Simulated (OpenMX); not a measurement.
SiF4:

```
Si F
1.0
    -2.67526    2.67036    2.71876
     2.70237   -2.65545    2.73097
     2.67801    2.65820   -2.70385
Si F
1 4
Direct
  0.01900 0.00634 0.97946
  0.32750 0.34149 0.32796
  0.64654 0.99518 0.99543
  0.99511 0.94608 0.63028
  0.01185 0.71091 0.06687
```

The cell isn't the ideal one: all atoms moved at random, sigma 0.15 Å a component, cell strained at random, sigma 0.01.

Base run:

```yaml
Program: OpenMX 3.8.5
Functional: LDA
Potentials_or_basis: OpenMX 2013 LDA set, Si7.0-s2p2d1, F6.0-s2p2d1, grid cutoff 400 Ry
k_mesh: 7 × 7 × 7
Occupations: fermi-dirac, width 0.05 eV
Spin: no spin polarisation
```

Its results: band gap on the k mesh 6.53 eV, indirect (least direct gap 6.77 eV); pressure -0.6 GPa; largest force 5.661 eV/Å.

Q: The run is repeated on the same cell with these changes: functional from LDA to PBE; potentials or basis from OpenMX 2013 LDA set, Si7.0-s2p2d1, F6.0-s2p2d1, grid cutoff 400 Ry to OpenMX 2013 PBE set, Si7.0-s2p2d1, F6.0-s2p2d1, grid cutoff 400 Ry. What comes out?

A: Band gap on the k mesh 6.75 eV, indirect (least direct gap 6.98 eV); pressure 4.8 GPa; largest force 5.795 eV/Å.

Caveats: the basis of atomic orbitals isn't converged, which shifts pressures, moduli and gaps; forces of over 1 eV/Å show positions far from the minimum, so gaps and moduli don't describe the material at rest; an odd mesh through Γ misses points on the zone boundary, where band edges often lie (some runs).

Wall times with 5 atoms in the input: LDA band structure, 60 s on one thread of AMD EPYC 9R45 (Zen 5); PBE single point, 79 s on one thread of Arm Neoverse V2. Launch command: `openmx SiF4.dat -nt 1 > SiF4.std`. Each time covers all that its run computed. The hosts were shared with other jobs.
